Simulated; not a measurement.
# LaSF (P4/nmm): a single-point run

Aim: a sound single-point run of LaSF (P4/nmm). The structure is shown as the input types it.

Program: an electronic-structure code. Level of theory: Kohn-Sham DFT, with the functional, basis and potentials that each input names (as first typed). These are calculated values, not measurements.

## Step 1: The system as given

Symmetry: P4/nmm, No. 129, tetragonal system. Conventional cell: a = 4.058 Å, b = 4.058 Å, c = 7.019 Å, α = 90.00°, β = 90.00°, γ = 90.00°. La (site symmetry 4mm) is surrounded by 4 F at 2.60 Å and 5 S at 2.93 to 2.99 Å. S (site symmetry 4mm) is surrounded by 5 La at 2.93 to 2.99 Å. Around F (site symmetry -4m2) lie 4 La at 2.60 Å.

Structure file:

```cif
data_structure
_symmetry_space_group_name_H-M 'P4/nmm:1'
_symmetry_Int_Tables_number 129
_cell_length_a 4.0584
_cell_length_b 4.0584
_cell_length_c 7.0190
_cell_angle_alpha 90.000
_cell_angle_beta 90.000
_cell_angle_gamma 90.000
_cell_volume 115.61
loop_
_atom_site_label
_atom_site_type_symbol
_atom_site_symmetry_multiplicity
_atom_site_Wyckoff_symbol
_atom_site_fract_x
_atom_site_fract_y
_atom_site_fract_z
_atom_site_occupancy
La1 La 2 c 0.50000 0.00000 0.23167 1
S1 S 2 c 0.50000 0.00000 0.64949 1
F1 F 2 a 0.00000 0.00000 0.00000 1
```

## Step 2: The calculation

input.yaml reads:

```yaml
crystal:
  lattice:
    - [4.0584432205, 0.0, 0.0]
    - [0.0, 4.0584432205, 0.0]
    - [0.0, 0.0, 7.0190342279]
  atoms:
    - { symbol: La, position: [0.5, 0.0, 0.2316675651] }
    - { symbol: La, position: [0.0, 0.5, 0.7683324349] }
    - { symbol: S, position: [0.5, 0.0, 0.6494868134] }
    - { symbol: S, position: [0.0, 0.5, 0.3505131866] }
    - { symbol: F, position: [0.0, 0.0, 0.0] }
    - { symbol: F, position: [0.5, 0.5, 0.0] }
basis:
  ecutwfc: 420
  ecutrho_ratio: 4
kpoints:
  mp_grid: { grid: [6, 6, 4] }
hamiltonian:
  xc: pbe
  hubbard: { sites: [{ species: La, l: f, u_eff: 20.0 }] }
scf:
  occupations: { method: gaussian, width: 0.05 }
  max_iter: 80
output:
  forces: true
  stress: true
magnetization:
  noncollinear: true
  spin_orbit: true
```

Run with:

```console
$ dft run input.yaml --threads 4 --pin off --max-ram 8192MiB --backend cpu --events-out ev --progress --plain --runs-dir out
```

**Question.** How will this run end, and is anything wrong with its input?

The run converged and reported no error. That alone doesn't make the input a sound one.

Look at the input: hamiltonian.hubbard.sites is [{species: La, l: f, u_eff: 20.0}]. The U is far outside the few eV that correlated shells need; it reshapes the shell's occupations.

To check: delete hamiltonian.hubbard.sites.

Time and hardware: of two timed runs behind this (inputs of 6 atoms), the shorter needed 38 s of wall time and the longer 75 s, on 4 threads of Intel Xeon Platinum 8259CL (Skylake/Cascade Lake). The hosts were shared, so the times are rough. The program was a development build.
